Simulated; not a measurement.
## Be5Au (F-43m) under several functionals

Plane-wave DFT with scalar-relativistic PAW potentials. The same structure was relaxed (cell and atoms, symmetry kept) in separate runs at each level. No spin polarisation.

Question: How do the levels PBE, PBEsol, r2SCAN compare?

Answer:
| level | cutoff (eV) | k mesh | V (Å³/atom) | a (Å) | B0 (GPa) |
| --- | --- | --- | --- | --- | --- |
| PBEsol | 420 | 10×10×10 | 9.329 | 6.072 | 146 |
| r2SCAN | 500 | 10×10×10 | 9.446 | 6.098 | 145 |
| PBE | 420 | 10×10×10 | 9.519 | 6.113 | 140 |

The usual order of volumes, PBEsol < PBE, holds here (9.329, 9.519 Å³/atom). As a rule PBEsol, built on the gradient expansion of slowly varying densities, lies between LDA and PBE; PBE's stronger gradient term for exchange weakens bonds. r2SCAN lies 0.8 % under PBE in volume. B0 goes from 145.8 to 139.6 GPa as the volume grows by 2.0 %; on one curve with B' = 3.9 the volume alone, B ∝ V^(−B'), would give 134.7 GPa, and the rest of the difference is the functional's own stiffness.

Spin–orbit coupling is left out, which can shift energies with elements as heavy as these.

Cost: 24 of the runs behind this (inputs of 6 atoms) took 9.4 to 63 s of wall time each (median 13 s), on one thread of Arm Neoverse V1 or Arm Neoverse V2. Among them: PBE relaxation (7 runs), 9.4 to 13 s each; r2SCAN cell relaxation, 63 s. Each time covers all that its run computed. The hosts were shared with other jobs. The program was a development build.
